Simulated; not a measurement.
InRh under changes of volume

One of the cells (16.323 Å³/atom); the others are scaled copies at fixed shape and fractional positions:

```
In Rh
1.0
     3.19600    0.00000    0.00000
     0.00000    3.19600    0.00000
     0.00000    0.00000    3.19600
In Rh
1 1
Direct
  0.50000 0.50000 0.50000
  0.00000 0.00000 0.00000
```

| Quantity | Value |
| --- | --- |
| Program | unnamed code |
| Functional | r2SCAN |
| Potentials or basis | built-in PAW |
| Cutoff | 500 eV (not typed: the program's choice for these potentials) |
| k mesh | 8 × 8 × 8 |
| Occupations | fermi-dirac, width 0.05 eV |
| Spin | no spin polarisation |

| volume (Å³/atom) | energy over the lowest point (meV/atom) | pressure (GPa) |
| --- | --- | --- |
| 15.343 | 44.50 | 14.1 |
| 15.670 | 20.82 | 9.3 |
| 15.996 | 6.33 | 5.1 |
| 16.323 | 0.00 | 1.3 |
| 16.649 | 0.90 | -2.1 |
| 16.976 | 8.20 | -5.0 |
| 17.302 | ? | ? |

Question: What does the run at 17.302 Å³/atom give?

Answer: Energy over the lowest point 21.20 meV/atom; pressure -7.6 GPa.

Worked out: A Birch-Murnaghan fit of order 3 (a polynomial in V^(-2/3)) to the other rows has its minimum at 16.44 Å³/atom with B0 = V·E''(V) = 171 GPa and B' = 5.0. It gives 21.18 meV/atom at 17.302 Å³/atom, against the run's 21.20, and -dE/dV = -7.7 GPa, against -7.6.

Energies are extrapolated to zero smearing.

Caveats: the PAW data sets come from PBE, with cores solved anew for the run's functional, which leaves a small shift of forces and pressure.

Run times: 7 timed runs behind this (r2SCAN single point; inputs of 2 atoms) took 2.6 to 4.3 s of wall time each (median 3.5 s), on 2 threads of AMD EPYC 7R43 (Zen 3). Launch command: `dft run input.yaml --threads 2 --pin off --max-ram 5632MiB --backend cpu --events-out ev --progress --plain --runs-dir out`. The hosts were shared with other jobs. The program was a development build.
